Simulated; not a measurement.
NaTaO₃ (Pnma) from a database of computed structures at its r2SCAN geometry, run at 4 levels of theory. (Simulation; no magnetic order is allowed.)

The PBE+SOC input:
```yaml
crystal:
  lattice:
    - [5.5212991774, 0.0, 0.0]
    - [0.0, 7.7717078016, 0.0]
    - [0.0, 0.0, 5.4553719009]
  atoms:
    - { symbol: Na, position: [0.9742826591, 0.75, 0.9955001081] }
    - { symbol: Na, position: [0.0257173409, 0.25, 0.0044998919] }
    - { symbol: Na, position: [0.4742826591, 0.75, 0.5044998919] }
    - { symbol: Na, position: [0.5257173409, 0.25, 0.4955001081] }
    - { symbol: Ta, position: [0.0, 0.5, 0.5] }
    - { symbol: Ta, position: [0.0, 0.0, 0.5] }
    - { symbol: Ta, position: [0.5, 0.5, 0.0] }
    - { symbol: Ta, position: [0.5, 0.0, 0.0] }
    - { symbol: O, position: [0.7872559147, 0.4647265499, 0.2117868763] }
    - { symbol: O, position: [0.2127440853, 0.9647265499, 0.7882131237] }
    - { symbol: O, position: [0.2872559147, 0.4647265499, 0.2882131237] }
    - { symbol: O, position: [0.7127440853, 0.9647265499, 0.7117868763] }
    - { symbol: O, position: [0.7872559147, 0.0352734501, 0.2117868763] }
    - { symbol: O, position: [0.2127440853, 0.5352734501, 0.7882131237] }
    - { symbol: O, position: [0.2872559147, 0.0352734501, 0.2882131237] }
    - { symbol: O, position: [0.7127440853, 0.5352734501, 0.7117868763] }
    - { symbol: O, position: [0.5138162634, 0.75, 0.0688920026] }
    - { symbol: O, position: [0.4861837366, 0.25, 0.9311079974] }
    - { symbol: O, position: [0.0138162634, 0.75, 0.4311079974] }
    - { symbol: O, position: [0.9861837366, 0.25, 0.5688920026] }
kpoints:
  mp_grid: { grid: [6, 4, 6] }
  band_path:
    path:
      - [0.0, 0.0, 0.0]
      - [0.5, 0.0, 0.0]
      - [0.5, 0.5, 0.0]
      - [0.0, 0.5, 0.0]
      - [0.0, 0.0, 0.5]
      - [0.5, 0.0, 0.5]
      - [0.5, 0.5, 0.5]
      - [0.0, 0.5, 0.5]
      - [-0.052083, 0.0, -0.104167]
    npoints: 1
hamiltonian:
  xc: pbe
scf:
  occupations: { method: fixed }
  n_extra_bands: 18
magnetization:
  noncollinear: true
  spin_orbit: true
output:
  forces: true
  stress: true
  eigenvalues: true
```

Main results, then, where recorded, the levels near the gap in eV from the Fermi energy (columns number the bands from 0), one row a point of the path (Γ, X, S, Y, Z, U, R, T, (-0.052, 0, -0.104)):
```
Crystal: 20 atoms, lattice volume = 234.090 Å³
Symmetry: 8 space group operations + 8 with time reversal
Magnetic group: BNS 62.442 (UNI 540)
```
```
Basis set: ecut = 420 eV, 4545 PW (Γ)
Bands: 178, of which v1, the nominal top of the filled ones, is band 160 counted from 1 (159 counted from 0)
k-points: 48 of 144
Free energy (F): -52597.401157 eV
Fermi energy:    7.906912 eV
--- Forces (eV/Å), atoms counted from 1 ---
  atom   1  Na      0.01229      0.00000      0.00028
  atom   2  Na    -0.01229      0.00000    -0.00028
  atom   3  Na      0.01229      0.00000    -0.00028
  atom   4  Na    -0.01229      0.00000      0.00028
  atom   5  Ta      0.00000      0.00000      0.00000
  atom   6  Ta      0.00000      0.00000      0.00000
  atom   7  Ta      0.00000      0.00000      0.00000
  atom   8  Ta      0.00000      0.00000      0.00000
  atom   9  O       0.03379    -0.04530    -0.03705
  atom  10  O     -0.03379    -0.04530      0.03705
  atom  11  O       0.03379    -0.04530      0.03705
  atom  12  O     -0.03379    -0.04530    -0.03705
  atom  13  O       0.03379      0.04530    -0.03705
  atom  14  O     -0.03379      0.04530      0.03705
  atom  15  O       0.03379      0.04530      0.03705
  atom  16  O     -0.03379      0.04530    -0.03705
  atom  17  O       0.00707      0.00000      0.06584
  atom  18  O     -0.00707      0.00000    -0.06584
  atom  19  O       0.00707      0.00000    -0.06584
  atom  20  O     -0.00707      0.00000      0.06584
--- Stress (GPa, compression-positive) ---
        5.206769       0.000000       0.000000
        0.000000       5.207481       0.000000
        0.000000       0.000000       5.204019
  P = ⅓ Tr σ = 5.2061 GPa (52.061 kbar)
```

With PBE+SOC the valence top lies at k = (-0.052, 0, -0.104) and the conduction bottom at Γ, 2.699 eV higher; the smallest vertical gap, at Γ, is 2.704 eV. Least and direct gap differ so little that the kind isn't settled.

r2SCAN. Against the first input these blocks differ (the band path and keys that only write files left aside):
```yaml
hamiltonian:
  xc: r2scan
scf:
  occupations: { method: fixed }
  n_extra_bands: 9
```
(magnetization left out)

```
Basis set: ecut = 500 eV, 5919 PW (Γ)
Bands: 89, of which v1, the nominal top of the filled ones, is band 80 counted from 1 (79 counted from 0)
k-points: 48 of 144
Free energy (F): -52581.499377 eV
Fermi energy:    7.494908 eV
--- Forces (eV/Å), atoms counted from 1 ---
  atom   1  Na      0.00080      0.00000    -0.00098
  atom   2  Na    -0.00080      0.00000      0.00098
  atom   3  Na      0.00080      0.00000      0.00098
  atom   4  Na    -0.00080      0.00000    -0.00098
  atom   5  Ta      0.00000      0.00000      0.00000
  atom   6  Ta      0.00000      0.00000      0.00000
  atom   7  Ta      0.00000      0.00000      0.00000
  atom   8  Ta      0.00000      0.00000      0.00000
  atom   9  O     -0.00059      0.00056    -0.00061
  atom  10  O       0.00059      0.00056      0.00061
  atom  11  O     -0.00059      0.00056      0.00061
  atom  12  O       0.00059      0.00056    -0.00061
  atom  13  O     -0.00059    -0.00056    -0.00061
  atom  14  O       0.00059    -0.00056      0.00061
  atom  15  O     -0.00059    -0.00056      0.00061
  atom  16  O       0.00059    -0.00056    -0.00061
  atom  17  O       0.00202      0.00000      0.00254
  atom  18  O     -0.00202      0.00000    -0.00254
  atom  19  O       0.00202      0.00000    -0.00254
  atom  20  O     -0.00202      0.00000      0.00254
--- Stress (GPa, compression-positive) ---
        0.016132       0.000000       0.000000
        0.000000       0.006849       0.000000
        0.000000       0.000000       0.021360
  P = ⅓ Tr σ = 0.0148 GPa (0.148 kbar)
```
```tsv
band_76	band_77	band_78	band_79	band_80	band_81	band_82
-0.197	-0.127	-0.049	0.000	3.229	3.244	3.324
-0.424	-0.424	-0.366	-0.366	4.557	4.557	4.697
-0.397	-0.397	-0.397	-0.397	5.240	5.240	5.240
-0.368	-0.368	-0.057	-0.057	3.341	3.341	4.530
-0.423	-0.423	-0.286	-0.286	4.618	4.618	4.625
-0.512	-0.512	-0.034	-0.034	3.315	3.315	5.334
-0.373	-0.373	-0.373	-0.373	4.594	4.594	4.594
-0.345	-0.345	-0.304	-0.304	5.270	5.270	5.273
-0.176	-0.122	-0.062	0.003	3.277	3.418	3.504
```

With r2SCAN the valence top lies at k = (-0.052, 0, -0.104) and the conduction bottom at Γ, 3.226 eV higher; the smallest vertical gap, at Γ, is 3.229 eV. Least and direct gap differ so little that the kind isn't settled. The mean stress is close to zero (0.01 GPa).

Question: Another run on the same cell gave
```
Basis set: ecut = 420 eV, 4545 PW (Γ)
Bands: 89, of which v1, the nominal top of the filled ones, is band 80 counted from 1 (79 counted from 0)
k-points: 18 of 32
hybrid outer 1: dexx = +7.858e-2 eV, tail = 1.24e-4 eV
hybrid outer 2: dexx = +3.389e-6 eV, tail = 2.95e-8 eV, Δε = 2.80e-3 eV, ΔF = 9.71e-3 eV/Å
Free energy (F): -52507.934578 eV
Fermi energy:    6.801871 eV
--- Forces (eV/Å), atoms counted from 1 ---
  atom   1  Na      0.01338      0.00000      0.00174
  atom   2  Na    -0.01338      0.00000    -0.00174
  atom   3  Na      0.01338      0.00000    -0.00174
  atom   4  Na    -0.01338      0.00000      0.00174
  atom   5  Ta      0.00000      0.00000      0.00000
  atom   6  Ta      0.00000      0.00000      0.00000
  atom   7  Ta      0.00000      0.00000      0.00000
  atom   8  Ta      0.00000      0.00000      0.00000
  atom   9  O     -0.04322      0.05720      0.04291
  atom  10  O       0.04322      0.05720    -0.04291
  atom  11  O     -0.04322      0.05720    -0.04291
  atom  12  O       0.04322      0.05720      0.04291
  atom  13  O     -0.04322    -0.05720      0.04291
  atom  14  O       0.04322    -0.05720    -0.04291
  atom  15  O     -0.04322    -0.05720    -0.04291
  atom  16  O       0.04322    -0.05720      0.04291
  atom  17  O     -0.00895      0.00000    -0.06683
  atom  18  O       0.00895      0.00000      0.06683
  atom  19  O     -0.00895      0.00000      0.06683
  atom  20  O       0.00895      0.00000    -0.06683
--- Stress (GPa, compression-positive) ---
       -0.637566       0.000000       0.000000
        0.000000      -0.614154       0.000000
        0.000000       0.000000      -0.726290
  P = ⅓ Tr σ = -0.6593 GPa (-6.593 kbar)
```
```tsv
band_76	band_77	band_78	band_79	band_80	band_81	band_82
-0.227	-0.140	-0.051	0.000	4.206	4.229	4.311
-0.457	-0.457	-0.383	-0.383	5.621	5.621	5.776
-0.421	-0.421	-0.421	-0.421	6.358	6.358	6.358
-0.385	-0.385	-0.068	-0.068	4.332	4.332	5.590
-0.445	-0.445	-0.303	-0.303	5.688	5.688	5.696
-0.529	-0.529	-0.043	-0.043	4.307	4.307	6.466
-0.397	-0.397	-0.397	-0.397	5.664	5.664	5.664
-0.364	-0.364	-0.315	-0.315	6.390	6.390	6.395
-0.203	-0.136	-0.064	0.002	4.260	4.406	4.499
```
Which level of theory and mesh gave it?

Answer: It is HSE06, judged by the exchange loop and the size of the gap (a near hybrid could fit too), on 4×2×4; the blocks that differ from the first input, but for the band path:
```yaml
kpoints:
  mp_grid: { grid: [4, 2, 4] }
hamiltonian:
  xc: hse06
scf:
  occupations: { method: fixed }
  n_extra_bands: 9
```
(magnetization left out)
HSE06 gives an indirect gap of 4.20 eV, from k = (-0.052, 0, -0.104) to Γ; the least direct gap is 4.21 eV at Γ. Least and direct gap differ so little that the kind isn't settled. The mean pressure at these positions is -0.7 GPa, compression counted positive. (The program warns that its thresholds are loose for a hybrid's stress.)

Question: In the first input these blocks are replaced (the band path and keys that only write files left aside):
```yaml
kpoints:
  mp_grid: { grid: [4, 2, 4] }
hamiltonian:
  xc: pbe0
scf:
  occupations: { method: fixed }
  n_extra_bands: 9
```
(magnetization left out)
What comes out?

Answer:
```
Basis set: ecut = 420 eV, 4545 PW (Γ)
Bands: 89, of which v1, the nominal top of the filled ones, is band 80 counted from 1 (79 counted from 0)
k-points: 18 of 32
Exchange kernel: α = 0.2500, full range, Wigner–Seitz truncation, v(0) = 12955.3622 eV·Å³, q-mesh 4×2×4
hybrid outer 1: dexx = +1.072e-1 eV, tail = 1.35e-4 eV
hybrid outer 2: dexx = +2.960e-6 eV, tail = 5.46e-8 eV, Δε = 2.83e-3 eV, ΔF = 8.18e-3 eV/Å
Free energy (F): -52500.054215 eV
Fermi energy:    6.402045 eV
--- Forces (eV/Å), atoms counted from 1 ---
  atom   1  Na      0.01520      0.00000      0.00188
  atom   2  Na    -0.01520      0.00000    -0.00188
  atom   3  Na      0.01520      0.00000    -0.00188
  atom   4  Na    -0.01520      0.00000      0.00188
  atom   5  Ta      0.00000      0.00000      0.00000
  atom   6  Ta      0.00000      0.00000      0.00000
  atom   7  Ta      0.00000      0.00000      0.00000
  atom   8  Ta      0.00000      0.00000      0.00000
  atom   9  O     -0.04142      0.05499      0.04101
  atom  10  O       0.04142      0.05499    -0.04101
  atom  11  O     -0.04142      0.05499    -0.04101
  atom  12  O       0.04142      0.05499      0.04101
  atom  13  O     -0.04142    -0.05499      0.04101
  atom  14  O       0.04142    -0.05499    -0.04101
  atom  15  O     -0.04142    -0.05499    -0.04101
  atom  16  O       0.04142    -0.05499      0.04101
  atom  17  O     -0.00923      0.00000    -0.06348
  atom  18  O       0.00923      0.00000      0.06348
  atom  19  O     -0.00923      0.00000      0.06348
  atom  20  O       0.00923      0.00000    -0.06348
--- Stress (GPa, compression-positive) ---
       -0.631639       0.000000       0.000000
        0.000000      -0.603913       0.000000
        0.000000       0.000000      -0.716911
  P = ⅓ Tr σ = -0.6508 GPa (-6.508 kbar)
```
```tsv
band_76	band_77	band_78	band_79	band_80	band_81	band_82
-0.228	-0.140	-0.051	0.000	4.962	4.985	5.068
-0.457	-0.457	-0.379	-0.379	6.398	6.398	6.556
-0.415	-0.415	-0.415	-0.415	7.137	7.137	7.137
-0.383	-0.383	-0.067	-0.067	5.090	5.090	6.366
-0.439	-0.439	-0.301	-0.301	6.466	6.466	6.474
-0.511	-0.511	-0.043	-0.043	5.065	5.065	7.253
-0.396	-0.396	-0.396	-0.396	6.441	6.441	6.441
-0.357	-0.357	-0.308	-0.308	7.170	7.170	7.175
-0.202	-0.135	-0.063	0.003	5.016	5.165	5.258
```
PBE0 gives an indirect gap of 4.959 eV, from k = (-0.052, 0, -0.104) to Γ; the least direct gap is 4.962 eV at Γ. Least and direct gap differ so little that the kind isn't settled. The mean pressure at these positions is -0.7 GPa, compression counted positive. The stress of a hybrid is loosely converged here.

Small level splittings and stresses of the hybrids carry the error of their coarser meshes.

Totals of different functionals, or with and without spin-orbit coupling, can't be compared.

Only the levels marked +SOC include spin-orbit coupling.

The meshes of the hybrids are coarse, so their gaps aren't converged to the digits shown.

Time and hardware: 7 timed runs behind this (inputs of 20 atoms) took 20 s to 4.4 min of wall time each (median 67 s), on one NVIDIA H100 GPU, with 2 threads of AMD EPYC 7R13 (Zen 3). Of these: r2SCAN relaxation, 20 s; PBE band structure, 39 s; r2SCAN single point, 67 s; PBE relaxation, 96 s; PBE0 single point, 2.8 min; HSE06 single point, 4.4 min. This isn't a like-for-like benchmark. The hosts were shared, so the times are rough. The program was a development build.
